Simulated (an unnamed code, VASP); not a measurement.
One calculation of AgI, two programs

```xyz
2
Lattice="3.8805 0.0000 0.0000 0.0000 3.8805 0.0000 0.0000 0.0000 3.8805" Properties=species:S:1:pos:R:3 pbc="T T T"
I     1.9403    1.9403    1.9403
Ag    0.0000    0.0000    0.0000
```

Change from the starting cell: volume scaled by 1.02.

Alike in both runs: task single point; functional PBE; k mesh 7 × 7 × 7; occupations fermi-dirac, width 0.05 eV; no spin polarisation.

|  | VASP | unnamed code |
| --- | --- | --- |
| version | VASP 6.6.1 | unnamed code |
| potentials or method | VASP PAW PBE potentials, release 64 (I, Ag) | unnamed-code PAW |
| plane-wave cutoff (eV) | 520 | 420 |
| valence electrons in the cell | 18 | 36 |

The unnamed code gave:

| Property | Result |
| --- | --- |
| gap on the k mesh at the Fermi level (eV) | none |
| pressure (GPa) | -0.6 |

Question: Estimate VASP's values.

Answer: gap on the k mesh at the Fermi level (eV): none; pressure (GPa): -0.7.

A gap of «none» marks a metal or a gap that the smearing closes. The two sets of potentials don't hold the same shells in valence.

Spin-orbit coupling is left out, which matters for the levels of I.

How long it took:

|  | VASP | unnamed code |
| --- | --- | --- |
| wall time | not given | 1.1 s |
| run on | 1 core | 2 threads |
| processor | AMD EPYC 7571 | Intel Xeon Platinum 8488C (Sapphire Rapids) |
| launch command | `mpirun -np 1 vasp_std > vasp.out` | `dft run input.yaml --threads 2 --pin off --max-ram 5120MiB --backend cpu --events-out ev --progress --plain --runs-dir out` |

Each time is that of a single run on a shared host, so it is rough. A run may also have computed things that aren't shown. The unnamed code was a development build. These times show the scale of the cost.
